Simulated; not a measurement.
**Ta (Im-3m), generalised stacking fault**

Method: DFT PBE, scalar-relativistic, plane waves, PAW. Settings: plane waves to 420 eV, k-mesh 22×22×7 (Γ-centred), Gaussian smearing 0.15 eV. Spin–orbit coupling is left out, which can shift energies with elements as heavy as these. No spin polarisation. Energies are free energies at this smearing, counted from the undisturbed cell; pressure is positive in compression.

Reference structure (relaxed at this level; with this scan's settings it stands at 0.2 GPa):

```
Ta
1.0
    -1.65939    1.65939   -1.65939
    -1.65939   -1.65939    1.65939
     0.00000    6.63758    6.63758
Ta
4
Cartesian
  0.0000 5.8079 5.8079
  -1.6594 0.8297 0.8297
  0.0000 2.4891 2.4891
  -1.6594 4.1485 4.1485
```

The cut lies on the cell's a–b face, a (0 1 1) plane (indices in the standard cell, whose axes needn't be the Cartesian ones shown) of area 7.79 Å², between layers 2.35 Å apart. Vector c is tilted by f times 1·a + 1·b (length 3.319 Å) with the atoms' Cartesian places fixed: one unrelaxed fault a cell. The cell is metallic on the mesh throughout.

Over the sampled range (0.0000 to 0.5000), is the undisturbed cell the lowest point?

Yes, every other sampled point lies higher.

The scan:

```tsv
f	γ (mJ/m²)
0.0000	0
0.1000	240
0.2000	847
0.3000	1760
0.4000	2701
0.5000	3125
```

Cost: 6 runs of about 15 core-minutes in all, on Intel Xeon Processor @ 2.50GHz (Skylake/Cascade Lake) (shared hosts).